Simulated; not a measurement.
Runs of the program on BaBrF. Symmetry: P4/nmm, No. 129, tetragonal system. Conventional cell: a = 4.508 Å, b = 4.508 Å, c = 7.441 Å, α = 90.00°, β = 90.00°, γ = 90.00°. Ba (site symmetry 4mm) has 4 F at 2.67 Å as nearest neighbours. Br (site symmetry 4mm) has 5 Ba at 3.40 to 3.41 Å and 4 F at 3.45 Å and 4 Br at 3.89 Å as nearest neighbours. Around F (site symmetry -4m2) lie 4 Ba at 2.67 Å.

```csv
task,level,cutoff (eV),basis error allowed,gap on the mesh (eV),pressure (GPa),largest force (eV/Å)
band structure,PBEsol,196,0.002 eV/atom,4.72,-1.3,0.07
single point,PBEsol,215,0.001 eV/atom,4.72,-1.3,0.07
band structure,r2SCAN,196,0.002 eV/atom,5.38,0.5,0.02
band structure,LDA,196,0.002 eV/atom,(b),-3.4,(a)
```

Alike in all rows: potentials or basis all-electron LAPW, scalar-relativistic; no spin polarisation; cell as given; k mesh 6 × 6 × 4; smearing fermi-dirac 0.05 eV.

Fill in the values left out.

(a) 0.20; (b) 4.63.

Caveats: spin-orbit coupling is left out, which moves the levels of the heavy elements.

A k mesh can miss the band edges, and the runs leave out spin-orbit coupling on Ba, Br.

Not every run made on this cell is shown here.

Wall time of the runs with 6 atoms in the input: PBEsol single point, 19 s; LDA band structure, 27 s; PBEsol band structure, 27 s; r2SCAN band structure, 28 s. They ran on 4 threads of AMD EPYC 7R43 (Zen 3). The times give a sense of scale, and aren't a controlled comparison. The hosts were shared, so the times are rough. The program was a development build.
